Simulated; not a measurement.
A plane-wave DFT run (scalar-relativistic PAW potentials unless the input names others): input and command.

```yaml
crystal:
  lattice:
    - [3.1431208285, 0.0, 0.0]
    - [-1.5715604142, 6.3484651024, 0.0]
    - [0.0, 0.0, 26.6589153959]
  atoms:
    - { symbol: S, position: [0.1419093188, 0.2838186376, 0.3188426789] }
    - { symbol: S, position: [0.8989910965, 0.797982193, 0.3355497242] }
    - { symbol: Mo, position: [0.5306428733, 0.0612857467, 0.3608833958] }
    - { symbol: S, position: [0.6725497373, 0.3450994746, 0.4198999686] }
    - { symbol: S, position: [0.429631515, 0.85926303, 0.436607014] }
    - { symbol: Mo, position: [0.0614518286, 0.1231304961, 0.4624012543] }
    - { symbol: S, position: [0.2064344649, 0.4129815331, 0.5205522586] }
    - { symbol: S, position: [0.9654701337, 0.9311739557, 0.5406884907] }
    - { symbol: Mo, position: [0.5965045716, 0.1932730485, 0.5612859455] }
    - { symbol: C, position: [0.7360771397, 0.472116122, 0.6643454507] }
    - { symbol: O, position: [0.6814664754, 0.3630286604, 0.629274568] }
basis:
  ecutwfc: 420
  ecutrho_ratio: 1
kpoints:
  mp_grid: { grid: [9, 4, 1] }
hamiltonian:
  xc: pbesol
scf:
  occupations: { method: gaussian, width: 0.05 }
  max_iter: 80
output:
  forces: true
  eigenvalues: true
efield:
  axis: 3
  dipole_correction: true
  ramp_width: 0.04
```

```bash
dft run input.yaml --threads 2 --pin off --max-ram 5120MiB --backend cpu --events-out ev --progress --plain --runs-dir out
```

Abridged log:
```
Basis set: ecut = 420 eV, 10377 PW (Γ), exchange–correlation on 32×64×288 points (8 copies of the dense FFT grid, shifted against one another)
Bands: 55, of which v1, the nominal top of the filled ones, is band 44 counted from 1 (43 counted from 0)
Symmetry: 1 space group operations
k-points: 19 of 36 (time reversal used)
SCF iter   1: F=—  HF=-20813.786677 eV  |F-HF|=—  |Δ(HF+E_count)|=         —  Δρ=7.93e-3  dr2=1.66e0  ethr=1.77e-3  p=0.076 e·Å  D=2.57e-2 V/Å  ΔV_dip=-0.69 eV  dr2_dipole=8.09e-1  V_vac-E_F(+/−)=5.18/5.87 eV  ⟨swp⟩=7.9  Hψ=5009  notcnv=0  defer=17
efield: sawtooth ramp at fractional position 0.9716 (placed from the atoms, in the widest stretch of the axis that holds none; the zero of the levels goes with the place), width 0.0400; the density the first Hamiltonian is built on has a dipole p = 0.076 e·Å; the dipole correction subtracts the counter field D = 2.57e-2 V/Å, which shifts the + side's vacuum level by -0.69 eV against the − side's; the planar-averaged density in the ramp window peaks in size at 1.5e-4 e/Å³
SCF iter   2: F=—  HF=-20814.136790 eV  |F-HF|=—  |Δ(HF+E_count)|=   3.50e-1  Δρ=1.80e-2  dr2=1.47e1  ethr=1.77e-3  p=0.305 e·Å  D=1.04e-1 V/Å  ΔV_dip=-2.76 eV  dr2_dipole=7.19e0  V_vac-E_F(+/−)=3.77/6.54 eV  ⟨swp⟩=3.0  Hψ=2052  notcnv=0  defer=74  recentre
SCF iter   3: F=—  HF=-20813.730634 eV  |F-HF|=—  |Δ(HF+E_count)|=   4.06e-1  Δρ=4.85e-3  dr2=8.99e-1  ethr=1.77e-3  p=0.115 e·Å  D=3.92e-2 V/Å  ΔV_dip=-1.05 eV  dr2_dipole=4.55e-1  V_vac-E_F(+/−)=4.98/6.03 eV  ⟨swp⟩=2.9  Hψ=1909  notcnv=0  defer=27
SCF iter   4: F=—  HF=-20813.706100 eV  |F-HF|=—  |Δ(HF+E_count)|=   2.45e-2  Δρ=2.45e-3  dr2=1.20e-1  ethr=1.02e-3  p=0.159 e·Å  D=5.40e-2 V/Å  ΔV_dip=-1.44 eV  dr2_dipole=3.99e-2  V_vac-E_F(+/−)=4.76/6.20 eV  ⟨swp⟩=1.2  Hψ=1105  notcnv=0  defer=40
SCF iter   5: F=—  HF=-20813.694045 eV  |F-HF|=—  |Δ(HF+E_count)|=   1.21e-2  Δρ=8.12e-4  dr2=2.17e-2  ethr=1.37e-4  p=0.171 e·Å  D=5.82e-2 V/Å  ΔV_dip=-1.55 eV  dr2_dipole=9.12e-3  V_vac-E_F(+/−)=4.67/6.22 eV  ⟨swp⟩=2.0  Hψ=1746  notcnv=0  defer=50
SCF iter   6: F=—  HF=-20813.692797 eV  |F-HF|=—  |Δ(HF+E_count)|=   1.25e-3  Δρ=4.73e-4  dr2=5.53e-3  ethr=2.46e-5  p=0.177 e·Å  D=6.03e-2 V/Å  ΔV_dip=-1.61 eV  dr2_dipole=1.65e-3  V_vac-E_F(+/−)=4.63/6.23 eV  ⟨swp⟩=1.2  Hψ=1089  notcnv=0  defer=50
SCF iter   7: F=—  HF=-20813.692719 eV  |F-HF|=—  |Δ(HF+E_count)|=   7.77e-5  Δρ=5.08e-4  dr2=1.25e-2  ethr=6.28e-6  p=0.189 e·Å  D=6.43e-2 V/Å  ΔV_dip=-1.71 eV  dr2_dipole=5.72e-3  V_vac-E_F(+/−)=4.53/6.24 eV  ⟨swp⟩=2.0  Hψ=1579  notcnv=0  defer=50  recentre
SCF iter   8: F=—  HF=-20813.692207 eV  |F-HF|=—  |Δ(HF+E_count)|=   5.12e-4  Δρ=1.59e-4  dr2=2.54e-4  ethr=6.28e-6  p=0.183 e·Å  D=6.21e-2 V/Å  ΔV_dip=-1.66 eV  dr2_dipole=9.86e-7  V_vac-E_F(+/−)=4.58/6.23 eV  ⟨swp⟩=2.0  Hψ=1199  notcnv=0  defer=53
   ...
SCF iter  10: F=—  HF=-20813.692164 eV  |F-HF|=—  |Δ(HF+E_count)|=   4.16e-6  Δρ=2.89e-5  dr2=2.23e-5  ethr=1.78e-7  p=0.184 e·Å  D=6.25e-2 V/Å  ΔV_dip=-1.67 eV  dr2_dipole=7.38e-6  V_vac-E_F(+/−)=4.57/6.24 eV  ⟨swp⟩=1.0  Hψ=986  notcnv=0  defer=52
SCF iter  11: F=—  HF=-20813.691622 eV  |F-HF|=—  |Δ(HF+E_count)|=   5.42e-4  Δρ=6.74e-5  dr2=4.33e-5  ethr=2.53e-8  p=0.184 e·Å  D=6.25e-2 V/Å  ΔV_dip=-1.67 eV  dr2_dipole=1.57e-5  V_vac-E_F(+/−)=4.57/6.24 eV  ⟨swp⟩=3.7  Hψ=2848  notcnv=0  defer=52
SCF iter  12: F=—  HF=-20813.691630 eV  |F-HF|=—  |Δ(HF+E_count)|=   8.47e-6  Δρ=4.61e-5  dr2=1.43e-5  ethr=2.53e-8  p=0.184 e·Å  D=6.25e-2 V/Å  ΔV_dip=-1.66 eV  dr2_dipole=4.70e-6  V_vac-E_F(+/−)=4.57/6.23 eV  ⟨swp⟩=1.0  Hψ=986  notcnv=0  defer=52
SCF iter  13: F=—  HF=-20813.691640 eV  |F-HF|=—  |Δ(HF+E_count)|=   1.00e-5  Δρ=1.79e-5  dr2=4.88e-6  ethr=1.62e-8  p=0.183 e·Å  D=6.24e-2 V/Å  ΔV_dip=-1.66 eV  dr2_dipole=1.86e-6  V_vac-E_F(+/−)=4.57/6.23 eV  ⟨swp⟩=2.0  Hψ=1824  notcnv=0  defer=52
SCF iter  14: F=—  HF=-20813.691640 eV  |F-HF|=—  |Δ(HF+E_count)|=   7.01e-8  Δρ=1.43e-5  dr2=2.78e-6  ethr=5.54e-9  p=0.183 e·Å  D=6.24e-2 V/Å  ΔV_dip=-1.66 eV  dr2_dipole=1.06e-6  V_vac-E_F(+/−)=4.57/6.23 eV  ⟨swp⟩=1.0  Hψ=986  notcnv=0  defer=52
SCF iter  15: F=—  HF=-20813.691641 eV  |F-HF|=—  |Δ(HF+E_count)|=   3.34e-7  Δρ=1.05e-5  dr2=8.47e-7  ethr=3.16e-9  p=0.184 e·Å  D=6.24e-2 V/Å  ΔV_dip=-1.66 eV  dr2_dipole=2.96e-7  V_vac-E_F(+/−)=4.57/6.23 eV  ⟨swp⟩=1.3  Hψ=992  notcnv=0  defer=52
SCF iter  16: F=—  HF=-20813.691641 eV  |F-HF|=—  |Δ(HF+E_count)|=   2.33e-7  Δρ=6.36e-6  dr2=3.13e-7  ethr=9.62e-10  p=0.184 e·Å  D=6.24e-2 V/Å  ΔV_dip=-1.66 eV  dr2_dipole=1.09e-7  V_vac-E_F(+/−)=4.57/6.23 eV  ⟨swp⟩=2.0  Hψ=1204  notcnv=0  defer=52
SCF iter  17: F=-20813.691641 eV  HF=-20813.691641 eV  |F-HF|=1.37e-8  |Δ(HF+E_count)|=   1.82e-7  Δρ=1.55e-6  dr2=2.15e-8  ethr=1.14e-10  p=0.184 e·Å  D=6.24e-2 V/Å  ΔV_dip=-1.66 eV  dr2_dipole=2.80e-9  V_vac-E_F(+/−)=4.57/6.23 eV  ⟨swp⟩=11.3  Hψ=5202  notcnv=0
SCF 1 converged in 17 iterations: F = -20813.691641 eV  dr2 = 2.15e-8
SCF converged after 17 iterations
Free energy (F): -20813.691641 eV
Harris-Foulkes:  -20813.691641 eV  (|F-HF|=1.37e-8)
Internal energy: -20813.684107 eV  (E = F + TS)
E sigma→0 (E₀):  -20813.687874 eV
Entropy (-TS):   -0.007534 eV (-0.685 meV/atom)
Fermi energy:    -0.057217 eV
Dipole field:    D = 0.062471 V/Å  (p = 0.183648 e·Å, saw-weighted, corrected)
Work function:   Φ+ = 4.5703 eV   Φ− = 6.2350 eV
Levels:          The Fermi level and band energies are counted from a zero that moves with the ramp; work functions are not
Vacuum region:   at the solve's end the planar-averaged density reaches 1.92e-4 e/Å³ inside the ramp window [0.9341, 0.0491] (bound 1e-5 e/Å³), and -1.81e-4 e/Å³ on another of its planes
--- Forces (eV/Å), atoms counted from 1 ---
  atom   1  S      0.00162774    -0.54166656     0.26328607
  atom   2  S     -0.00584252     0.72571713    -0.07261705
  atom   3  Mo     0.00141000    -0.29698794    -0.20413909
  atom   4  S      0.00375122    -0.08782189    -0.03385605
  atom   5  S     -0.00297567     0.23655845     0.07288368
  atom   6  Mo    -0.00012514    -0.01054240    -0.17522113
  atom   7  S     -0.00046961    -0.03048810    -0.04205616
  atom   8  S      0.00056503     0.08408952    -0.08032286
  atom   9  Mo     0.00087390     0.18768298     0.42290215
  atom  10  C     -0.00086380    -0.23777089    -0.23634213
  atom  11  O     -0.00302983    -0.03183040     0.07364222
```

Task: What is wrong with this input?

Result: The fault is a density cutoff too low for products of the waves, which reach up to 4 times the waves' cutoff (basis.ecutrho_ratio: not typed → 1, the first being the value of the sound run). Setting it back cures it. The log, from which this was withheld above, says: «Warning: basis.ecutrho_ratio = 1 (ecutrho = 420 eV) is below the records' recommended 1680 eV» «WARN: efield: at this solve's end the planar-averaged density reaches 1.92e-4 e/Å³ inside the ramp window [0.9341, 0.0491] (bound 1e-5 e/Å³), and -1.81e-4 e/Å³ on another of its planes; the window's nearer edge stands 7.19 Å from this solve's nearest atom along the axis. Its work functions, free energy, forces, stress, dipole, levels and responses can be off …» «settings of this run that can trade accuracy for cost: basis.ecutrho_ratio < 4. Do not mix this run's numbers with those of runs without the same settings; the input reference describes each key» The run converged all the same, with an energy at zero smearing 184 meV/atom below the reference's, largest force 0.729 eV/Å, no gap on the mesh, so convergence alone doesn't show that an input is right. A reference run on usual settings, whose relaxation ended at this geometry, converged, and the end of its own relaxation has largest force 0.651 eV/Å (on an atom or along a direction that it held fixed), no gap on the mesh.

It took 18 s on 2 threads of Intel(R) Xeon(R) 6975P-C (Granite Rapids), on a shared host, peak memory 0.8 GiB.